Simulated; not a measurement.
# BeF2, one structure, two calculations

Cell: a computed structure from the Materials Project (it need not be an observed phase), taken as it stands.

Space group R-3m:H (No. 166); a = 13.0658, c = 14.3537 Å, γ = 120.00°.

| site | Wyckoff | site symmetry | x | y | z |
| --- | --- | --- | --- | --- | --- |
| Be | 36i | 1 | 0.5632 | 0.6668 | 0.5634 |
| F13 | 18h | .m | 0.8998 | 0.7997 | 0.1182 |
| F14 | 18h | .m | 0.2138 | 0.4275 | 0.5392 |
| F15 | 18g | .2 | 0.3531 | 0.3531 | 0.5000 |
| F16 | 18f | .2 | 0.4019 | 0.0686 | 0.3333 |

One atom of each set is listed; the run and its k-mesh use a cell of 36 atoms with edges of 8.93, 8.93, 8.93 Å.

First run. Computed with an electronic-structure code: DFT, PBE, plane waves and PAW, scalar-relativistic, 420 eV cutoff, Γ-centred 3×3×3 k-points, Fermi–Dirac smearing 0.02 eV.

```json
{"site": "Be", "V_zz (10²¹ V/m²)": "-0.062", "η": "0.90"}
{"site": "F13", "V_zz (10²¹ V/m²)": "10.78", "η": "0.08"}
{"site": "F14", "V_zz (10²¹ V/m²)": "11.11", "η": "0.11"}
{"site": "F15", "V_zz (10²¹ V/m²)": "10.86", "η": "0.14"}
{"site": "F16", "V_zz (10²¹ V/m²)": "10.52", "η": "0.16"}
```

Second run. The same atoms and settings, except that the functional is r2SCAN and the cutoff is 500 eV.

Question: Given the first result, estimate the second.

Answer: 

```
site    V_zz     η  change of V_zz
  Be  -0.056  0.88           +0.01
 F13   10.56  0.07           -0.22
 F14   10.96  0.12           -0.15
 F15   10.73  0.14           -0.13
 F16   10.34  0.15           -0.18
```

The largest change of V_zz is on F13, from 10.78 to 10.56. In per cent, |V_zz| changes by -2 to -1 on F (all sites that start above 0.5).

Timing: of two timed runs behind this (inputs of 36 atoms), the shorter took 88 s of wall time and the longer 2.6 min, on one thread of Arm Neoverse V1. Launch command: `dft run input.yaml --threads 1 --pin off --max-ram 2560MiB --backend cpu --events-out ev --progress --plain --runs-dir out`. The hosts were shared, so the times are rough. The program was a development build.
